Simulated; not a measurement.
## Rb₂HfF₆, relaxation

Launch command:

```bash
dft run input.yaml --threads 2 --pin off --max-ram 3584MiB --backend cpu --events-out ev --progress --plain --runs-dir out
```

The input file (plane waves):

```yaml
crystal:
  lattice:
    - [6.189952, 0.0, 0.0]
    - [-3.094976, 5.360656, 0.0]
    - [0.0, 0.0, 4.858921]
  atoms:
    - { symbol: Hf, position: [0.0, 0.0, 0.0] }
    - { symbol: F, position: [0.167, 0.833, 0.206] }
    - { symbol: F, position: [0.167, 0.334, 0.206] }
    - { symbol: F, position: [0.666, 0.833, 0.206] }
    - { symbol: F, position: [0.833, 0.167, 0.794] }
    - { symbol: F, position: [0.334, 0.167, 0.794] }
    - { symbol: F, position: [0.833, 0.666, 0.794] }
    - { symbol: Rb, position: [0.3333, 0.6667, 0.691] }
    - { symbol: Rb, position: [0.6667, 0.3333, 0.309] }
  symmetry: { tolerance: 0.0003 }
kpoints:
  mp_grid: { grid: [5, 5, 5], shift: [0, 0, 0] }
magnetization:
  spin_polarized: false
scf:
  occupations: { method: fermi_dirac, width: 0.0532 }
  lower_state_search: "off"
hamiltonian:
  pseudopotentials: { kind: paw }
  xc: r2scan
basis:
  ecutwfc: 500
  fft_grid_basis: typed
relax:
  max_steps: 60
  cell: { p_target: 0.0 }
  f_tol: 0.03
output:
  forces: true
  stress: true
  eigenvalues: true
  bader: true
  populations: true
  elf: true
  write_potential: true
  volumetric_format: npy
  dos:
    e_range: [-12, 8]
    de: 0.05
    projected: { site_lists: { F: [F], Hf: [Hf], Rb: [Rb] } }
checkpoint:
  read: saved_state
```

Origin of the cell: a database entry, scaled a little.

The saved state is a converged single point of the same cell.

Output (shortened):

```
Warning: the atoms were moved onto the symmetric positions of the space group found under crystal.symmetry.tolerance 3.0e-4 (fractional; no operation is sought that the atoms, as they stand i […]
Pseudopotentials: kind: paw
Pseudopotential: Hf, paw, valence charge 26, recommended cutoff 500 eV (meta_gga), Hf.paw
Pseudopotential: F, paw, valence charge 7, recommended cutoff 500 eV (meta_gga), F.paw
Pseudopotential: Rb, paw, valence charge 9, recommended cutoff 500 eV (meta_gga), Rb.paw
Functional definition: r2SCAN
  exchange = r2scan_x(k0 = k0, k1 = k1, a1 = a1)
  correlation = r2scan_c
Crystal: 9 atoms, lattice volume = 161.230 Å³
Basis set: ecut = 500 eV, 4085 PW (Γ), exchange–correlation on 192×192×144 points (64 copies of the dense FFT grid, shifted against one another)
Bands: 52, of which v1, the nominal top of the filled ones, is band 43 counted from 1 (42 counted from 0)
[… 13 lines left out …]
Initial density: read from a saved state, or passed on in memory by an earlier SCF of this step, an earlier step, the calling program or the single point that the run made first
Functional: x = r2scan, c = r2scan; τ floored in thin density (d = 2e-4 eV/Å³)
SCF iter   1: F=-27163.090387 eV  HF=-27163.088739 eV  Δρ=7.16e-4  dr2=2.53e-4  dr2_τ=5.30e-4
SCF iter   2: F=-27163.090475 eV  HF=-27163.090285 eV  Δρ=3.74e-4  dr2=8.20e-5  dr2_τ=8.23e-5
SCF iter   3: F=-27163.090423 eV  HF=-27163.090424 eV  Δρ=5.59e-5  dr2=5.56e-6  dr2_τ=5.79e-7
SCF iter   4: F=-27163.090426 eV  HF=-27163.090426 eV  Δρ=3.02e-5  dr2=1.26e-6  dr2_τ=2.39e-7
SCF iter   5: F=-27163.090427 eV  HF=-27163.090427 eV  Δρ=8.95e-6  dr2=1.37e-7  dr2_τ=4.73e-8
SCF iter   6: F=-27163.090427 eV  HF=-27163.090427 eV  Δρ=6.52e-6  dr2=3.93e-8  dr2_τ=5.97e-9
relax step   1: F+E_penalty+E_count = -27163.090427 eV  Δ(F+E_penalty+E_count) = +0.000e0 eV  max|allowed force component| = 1.032e0 eV/Å  Δτ_max = 0.0000 Å  P = -4.124 GPa  Ω = 161.230 Å³  ( […]
relax step   2: F+E_penalty+E_count = -27163.462199 eV  Δ(F+E_penalty+E_count) = -3.718e-1 eV  max|allowed force component| = 2.248e-1 eV/Å  Δτ_max = 0.1995 Å  P = -0.575 GPa  Ω = 155.434 Å³ […]
relax step   3: F+E_penalty+E_count = -27163.501109 eV  Δ(F+E_penalty+E_count) = -3.891e-2 eV  max|allowed force component| = 4.023e-2 eV/Å  Δτ_max = 0.0838 Å  P = +0.032 GPa  Ω = 153.540 Å³ […]
relax step   4: F+E_penalty+E_count = -27163.501896 eV  Δ(F+E_penalty+E_count) = -7.877e-4 eV  max|allowed force component| = 6.252e-3 eV/Å  Δτ_max = 0.0188 Å  P = -0.037 GPa  Ω = 154.128 Å³ […]
relax step   5: F+E_penalty+E_count = -27163.502026 eV  Δ(F+E_penalty+E_count) = -1.297e-4 eV  max|allowed force component| = 1.885e-3 eV/Å  Δτ_max = 0.0044 Å  P = -0.010 GPa  Ω = 153.993 Å³ […]
relax step   6: F+E_penalty+E_count = -27163.497284 eV  Δ(F+E_penalty+E_count) = +4.743e-3 eV  max|allowed force component| = 1.655e-3 eV/Å  Δτ_max = 0.0000 Å  P = +0.017 GPa  Ω = 153.993 Å³  stress off target by 2.64e-2 GPa […]
SCF 6 converged in 6 iterations: F = -27163.497284 eV  dr2 = 2.00e-11
basis re-selected at this cell: Δ(F+E_penalty+E_count) = +4.743e-3 eV, ΔP = +0.027 GPa vs the last step (what re-selecting the basis moved, of the pressure what is left beyond the Pulay corre […]
SCF converged after 6 iterations
Free energy (F): -27163.497284 eV
Harris-Foulkes:  -27163.497284 eV  (|F-HF|=4.73e-11)
Internal energy: -27163.497284 eV  (E = F + TS)
E sigma→0 (E₀):  -27163.497284 eV
Fermi energy:    6.137451 eV
--- Per-component energies (eV) ---
  E_band       = -684.658502
  E_kinetic    = 2055.170959
  E_local      = -13428.939397  (includes V_loc(G=0)·N_el)
  E_nonlocal   = -466.098659
  E_hartree    = 5717.592558
  E_xc         = -1010.062829
  E_vxc        = -1295.722471  (∫ρ·V_xc dr)
  E_paw        = -13438.909890  (= ΣΔE_a)
  E_vpaw       = 932.656376  (= ΣTr[D̂ρ^β])
  E_aug_tail   = 0.006225  (compensation charges beyond the density's cutoff)
  E_vtau       = 83.082905  (kinetic-family band-sum trace: ∫τ·v_τ [+ j·A + Jᵃ·Aᵃ] dr)
  E_ewald      = -6592.095569
  E_core_change = -0.160682  (= ΣΔE_core)
  E_smearing   = -0.000000  (= −TS)
  Σ components = -27163.497284   (vs F -27163.497284, Δ=0.00e0)
--- Forces (eV/Å), atoms counted from 1 ---
  atom   1  Hf     0.000000    -0.000000     0.000000
  atom   2  F     -0.000185     0.000107    -0.001655
  atom   3  F     -0.000000    -0.000214    -0.001655
  atom   4  F      0.000185     0.000107    -0.001655
  atom   5  F      0.000185    -0.000107     0.001655
  atom   6  F     -0.000185    -0.000107     0.001655
  atom   7  F      0.000000     0.000214     0.001655
  atom   8  Rb    -0.000000     0.000000    -0.000377
  atom   9  Rb     0.000000    -0.000000     0.000377
  max |Σ_I F_I| component: 1.01e-18 eV/Å
--- Stress (GPa, compression-positive) ---
        0.026419       0.000000       0.000000
        0.000000       0.026419       0.000000
        0.000000       0.000000      -0.001848
  P = ⅓ Tr σ = 0.0170 GPa (0.170 kbar)
--- Relaxed structure (5 steps of the walk, 5 accepted, 1 SCFs on fresh bases) ---
  F+E_penalty+E_count = -27163.497284 eV   max|allowed force component| = 1.655e-3 eV/Å   (the final SCF, on the basis selected at the relaxed cell)
  cell:  # Å, volume = 153.9931 Å³
    - [6.101875, 0.0, 0.0]
    - [-3.050938, 5.284379, 0.0]
    - [0.0, 0.0, 4.775775]
  atoms:
    - { symbol: Hf, position: [0.0, -2.898e-19, -6.346e-19] }
    - { symbol: F, position: [0.158480, 0.841520, 0.230142] }
    - { symbol: F, position: [0.158480, 0.316961, 0.230142] }
    - { symbol: F, position: [0.683039, 0.841520, 0.230142] }
    - { symbol: F, position: [0.841520, 0.158480, 0.769858] }
    - { symbol: F, position: [0.316961, 0.158480, 0.769858] }
    - { symbol: F, position: [0.841520, 0.683039, 0.769858] }
    - { symbol: Rb, position: [0.333333, 0.666667, 0.696564] }
    - { symbol: Rb, position: [0.666667, 0.333333, 0.303436] }
--- Löwdin populations: 9 sites ---
  site symbol       q [e]
     0     Hf     24.2371
     1      F      7.5438
     2      F      7.5438
     3      F      7.5438
     4      F      7.5438
     5      F      7.5438
     6      F      7.5438
     7     Rb      8.1344
     8     Rb      8.1344
  spilling = 0.002689 (of n_electrons = 86.000000)
--- Bader charges: 9 sites ---
  site symbol  charge [e]  shift [e]
     0     Hf      2.8801     0.0070
     1      F     -0.7876     0.0012
     2      F     -0.7876     0.0012
     3      F     -0.7876     0.0012
     4      F     -0.7876     0.0012
     5      F     -0.7876     0.0012
     6      F     -0.7876     0.0012
     7     Rb      0.9228     0.0000
     8     Rb      0.9228     0.0000
  estimated error of the sums over rays = 4.1e-4 e
```

Before:

Space group P-3m1 (No. 164); the run's cell has a = 6.190 Å, b = 6.190 Å, c = 4.859 Å, α = 90.00°, β = 90.00°, γ = 120.00°. Shortest distances: F–Hf 2.05 Å, F–F 2.69 Å, F–Rb 2.96 Å.

After:

Space group P-3m1 (No. 164); the run's cell has a = 6.102 Å, b = 6.102 Å, c = 4.776 Å, α = 90.00°, β = 90.00°, γ = 120.00°. Shortest distances: F–Hf 2.00 Å, F–F 2.76 Å, F–Rb 2.89 Å.

```
Free energy lowered by                                                                 : 45.2 meV/atom
Volume change                                                                          : -4.49 %
Final pressure                                                                         : 0.02 GPa
Relaxation steps listed                                                                : 6
Formation energy (elements under the same functional, gases as molecules, uncorrected) : -3.701 eV/atom
```

Caveats: no spin-orbit coupling, though heavy elements are present; the relaxation held the start's symmetry, so the end may be a saddle point.

The run took 61 s on 2 threads of Intel(R) Xeon(R) 6975P-C (Granite Rapids), on a shared host, peak memory 0.92 GiB, from a saved density.
